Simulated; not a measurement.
## TaRu: pressure against volume

TaRu, P4/mmm, a = 3.043 Å, c = 3.394 Å. The structure is a COD entry; whether it is the stable form wasn't checked. The program: r2SCAN, PAW, 500 eV, Γ-centred 14×14×12 mesh on 2 atoms, Gaussian smearing 0.10 eV; no spin polarisation. Shape and atoms are relaxed at each volume; pressure is positive in compression.

```
V (Å³/atom) P (GPa)
     14.773        ?
     15.245     8.78
     15.716     0.00
     16.188    -7.48
     16.659   -13.86
```

Problem. Take V0 = 15.716 Å³/atom, fit the third-order Birch–Murnaghan form to the other rows, and predict the missing pressure.

Solution. With the Eulerian strain f = ½[(V0/V)^(2/3) − 1] and y = P/[3f(1 + 2f)^(5/2)], the form is the line y = B0 + 1.5 B0 (B0′ − 4) f. Rows (f, y): 0.01025, 271.4; -0.00977, 268.1; -0.01905, 267.3. Means f = -0.006190, y = 268.93; Σ(Δf)² = 0.0004485, ΣΔfΔy = 0.06454; the slope is their ratio. y = 269.8 + 143.9 f GPa, so B0 = 269.8 GPa and B0′ = 4 + 2 × (143.9)/(3 × 269.8) = 4.36. At V = 14.773, f = 0.02106, y = 272.83 and P = 19.11 GPa. The run gave 19.08 GPa, so the fit is 0.03 GPa too high, a small miss on the scale of the series. The form still works here, 33 % of the fitted range beyond its end.

Spin–orbit coupling is left out, which can shift energies with elements as heavy as these.

Wall times with 2 atoms in the input, where recorded: r2SCAN fixed-volume relaxation (7 runs), 36 to 82 s each on one thread of Arm Neoverse V2; r2SCAN cell relaxation, 2.9 min on one thread of Arm Neoverse N1. The times give a sense of scale, and aren't a controlled comparison. The hosts were shared with other jobs. The program was a development build.
